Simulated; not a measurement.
**Strain response of MgRh**

All numbers below come from an electronic-structure code, DFT PBE, scalar-relativistic, plane waves, PAW. Run with 420 eV cutoff, 14×14×14 k-mesh, Gaussian smearing of 0.10 eV, no spin polarisation.

The relaxed crystal:

```yaml
crystal:
  lattice:
    - [3.12228, 0.00000, 0.00000]
    - [0.00000, 3.12228, 0.00000]
    - [0.00000, 0.00000, 3.12228]
  atoms:
    - { symbol: Mg, position: [0.00000, 0.00000, 0.00000] }
    - { symbol: Rh, position: [0.50000, 0.50000, 0.50000] }
```

Deformation: biaxial strain in the a-b plane, with the length and tilt of c and the atoms relaxed, all within the symmetry that the strain leaves. Energies are extrapolated to zero smearing.

```csv
strain (%),ΔE (meV/atom),a (Å),b (Å),c (Å)
-4.5,31.5,2.982,2.982,3.310
-3.0,14.0,3.029,3.029,3.236
-1.5,3.5,3.075,3.075,3.175
+0.0,0.0,3.122,3.122,3.122
+1.5,3.6,3.169,3.169,3.076
+3.0,14.0,3.216,3.216,3.037
+4.5,31.2,3.263,3.263,3.003
```

Q: What stiffness (1/V) d²E/dε² at zero strain does a cubic fit over all points give?

A: A cubic fit gives (1/V) d²E/dε² = 325 GPa at zero strain (twice the biaxial modulus).

Q: How does the free axis c answer a small strain?

A: Between the innermost points its strain is -1.05 times the applied one.

Wall times with 2 atoms in the input, where recorded: PBE single point, 1.8 s; PBE cell relaxation (6 runs), 18 to 26 s each. They ran on one thread (processor not recorded). This isn't a like-for-like benchmark. The program was a development build.
